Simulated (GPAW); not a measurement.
Crystal: C.

```xyz
8
Lattice="2.5221 0.0000 0.0000 -1.2611 2.1842 0.0000 0.0000 0.0000 8.2371" Properties=species:S:1:pos:R:3 pbc="T T T"
C     1.2611    0.7281    6.9501
C     0.0000    1.4561    2.8315
C     1.2611    0.7281    5.4056
C     0.0000    1.4561    1.2870
C     0.0000    0.0000    7.4649
C     0.0000    0.0000    3.3463
C     0.0000    0.0000    4.8908
C     0.0000    0.0000    0.7722
```

This is a hexagonal form of diamond, not graphite.

```yaml
Program: GPAW 26.7.0
Task: relaxation of cell and atoms
Functional: revPBE
Dispersion: D3(BJ)
Potentials_or_basis: the program's PAW data sets (release 1.2.1) made for this functional
Cutoff: 800 eV
Basis: pw
k_mesh: 7 × 7 × 2
Occupations: fermi-dirac, width 0.05 eV
Spin: no spin polarisation
```

At the start: pressure -4.5 GPa; volume 5.67 Å³/atom.

Problem. How do energy, volume and symmetry change on relaxing?

Solution. Over 7 steps the energy falls by 2.9 meV/atom and the volume is 5.61 Å³/atom (-1.1 %); space group P6_3/mmc (No. 194, to 0.05 Å).

The path:
```
step  energy change (eV)  largest force (eV/Å)  pressure (GPa)  volume (Å³)
   1              0.0000                0.3240           -4.47        45.38
   2             -0.0101                0.0855           -4.15        45.34
   3             -0.0138                0.0592           -3.54        45.27
   4             -0.0169                0.1304           -2.64        45.18
   5             -0.0214                0.1484           -0.86        44.99
   6             -0.0227                0.0727            0.06        44.90
   7             -0.0231                0.0111            0.16        44.89
```

Final structure:
```
CELL_PARAMETERS angstrom
2.50492 0.00000 0.00000
-1.25246 2.16932 0.00000
0.00000 0.00000 8.26043
ATOMIC_POSITIONS crystal
C 0.66667 0.33333 0.84446
C 0.33333 0.66667 0.34446
C 0.66667 0.33333 0.65554
C 0.33333 0.66667 0.15554
C 0.00000 0.00000 0.90705
C 0.00000 0.00000 0.40705
C 0.00000 0.00000 0.59295
C 0.00000 0.00000 0.09295
```

Caveat: the k mesh is coarse; the real-space grid changes only in steps as the cell moves.

Time and hardware: the revPBE+D3(BJ) cell relaxation behind this (8 atoms in its input) needed 2.6 min on one thread of Arm Neoverse V1. The host was shared, so the time is rough.
